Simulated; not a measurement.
A plane-wave DFT run (scalar-relativistic PAW potentials unless the input names others): input and command.

```yaml
crystal:
  lattice:
    - [1.5959281895, -2.1727326124, -0.0130664691]
    - [1.5959281895, 2.1727326124, -0.0130664691]
    - [-0.0405669168, 0.0, 5.0216972896]
  atoms:
    - { symbol: H, position: [0.5795565132, 0.4193454387, 0.4573369032] }
    - { symbol: H, position: [0.4193454387, 0.5795565132, 0.9573369032] }
    - { symbol: F, position: [0.7622840801, 0.238813968, 0.3806630968] }
    - { symbol: F, position: [0.238813968, 0.7622840801, 0.8806630968] }
basis:
  ecutwfc: 420
kpoints:
  mp_grid: { grid: [0, 8, 6] }
hamiltonian:
  xc: pbe
scf:
  occupations: { method: gaussian, width: 0.02 }
  max_iter: 50
output:
  forces: true
  eigenvalues: true
  stress: true
```

```bash
dft run input.yaml --threads 1 --pin off --max-ram 1331MiB --backend cpu --events-out ev --progress --plain --runs-dir out
```

Q: What is wrong with this input?

A: The program refuses it, because of a mesh with a zero (kpoints.mp_grid.grid: [8, 8, 6] → [0, 8, 6]). With the sound run's settings it is accepted.

Abridged log:
```
Error: invalid value for `kpoints.mp_grid.grid`: each dimension must be in 1..=255
```